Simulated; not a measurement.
What a change of settings does to a run on YP

The cell is COD entry 1537922, as deposited and not checked against the literature; nothing was relaxed. The listed cell was then made from it by scaling, straining or moving an atom.

First run: DFT, PBE, all-electron PAW with datasets made for the crystal, scalar-relativistic.

Command: `dft run input.yaml --threads 1 --pin off --max-ram 2048MiB --backend cpu --events-out ev --progress --plain --runs-dir out` The run took about 4.2 s on 1 thread of a shared machine.

```yaml
crystal:
  lattice:
    - [0.0, 2.8865239003, 2.8865239003]
    - [2.8865239003, 0.0, 2.8865239003]
    - [2.8865239003, 2.8865239003, 0.0]
  atoms:
    - { symbol: "Y", position: [0.5, 0.5, 0.5] }
    - { symbol: P, position: [0.0, 0.0, 0.0] }
kpoints:
  mp_grid: { grid: [10, 10, 10] }
scf:
  occupations: { method: fermi_dirac, width: 0.05 }
hamiltonian:
  xc: pbe
  pseudopotentials: { kind: all_electron, datasets: crystal }
output:
  forces: true
  stress: true
  eigenvalues: true
  efg: { contact_densities: true }
```

Result: converged; pressure -4.17 GPa; no gap on the k mesh; 8 SCF iterations.

A second input differs as follows:

```diff
@@ -1,7 +1,7 @@
 crystal:
   lattice:
-    - [0.0, 2.8865239003, 2.8865239003]
-    - [2.8865239003, 0.0, 2.8865239003]
-    - [2.8865239003, 2.8865239003, 0.0]
+    - [0.0, 2.30921912, 2.30921912]
+    - [2.30921912, 0.0, 2.30921912]
+    - [2.30921912, 2.30921912, 0.0]
   atoms:
     - { symbol: "Y", position: [0.5, 0.5, 0.5] }
@@ -11,4 +11,5 @@
 scf:
   occupations: { method: fermi_dirac, width: 0.05 }
+  max_iter: 75
 hamiltonian:
   xc: pbe
```

**Question.** What is wrong with it, and what does the program do?

**Answer.** The fault is a lattice far too small. The run converged; pressure 161.2 GPa; no gap on the k mesh; 8 SCF iterations. The numbers describe a strongly squeezed or stretched cell, not the crystal at ambient pressure. The log ends:
```
  P = ⅓ Tr σ = 161.1929 GPa (1611.929 kbar)
  It holds what live shells' own plane waves past their cutoff add
--- PAW observables at the nuclei: V_zz in 10²¹ V/m², potentials from the cell's mean, atoms counted from 1 ---
  atom   1  Y  V_zz =    +0.000000   η = 0.0000   by run symmetry: forbidden
            electrostatic potential = -5729.615729 V   contact ρ = 443966.638969 e/Å³
  atom   2  P  V_zz =    +0.000000   η = 0.0000   by run symmetry: forbidden
            electrostatic potential = -1508.921756 V   contact ρ = 16037.596889 e/Å³
--- Band table (eV; the first three rows and the last of 47) ---
  k-point 0: bands = ["-18.3059", "1.9852", "1.9852", "1.9852", "9.7245", "22.3671", "22.3671", "22.3671", "23.4162", "23.4162"]
  k-point 1: bands = ["-18.2751", "1.6728", "1.9657", "1.9657", "10.1586", "21.2723", "21.6000", "21.6000", "22.9025", "22.9025"]
  k-point 2: bands = ["-18.1931", "0.9587", "1.9153", "1.9153", "11.2292", "19.6358", "20.1427", "20.1427", "23.7682", "23.7682"]
  k-point 46: bands = ["-17.8677", "0.4148", "0.7805", "1.0175", "11.8292", "18.9186", "19.4118", "20.0296", "24.8494", "27.1982"]
```
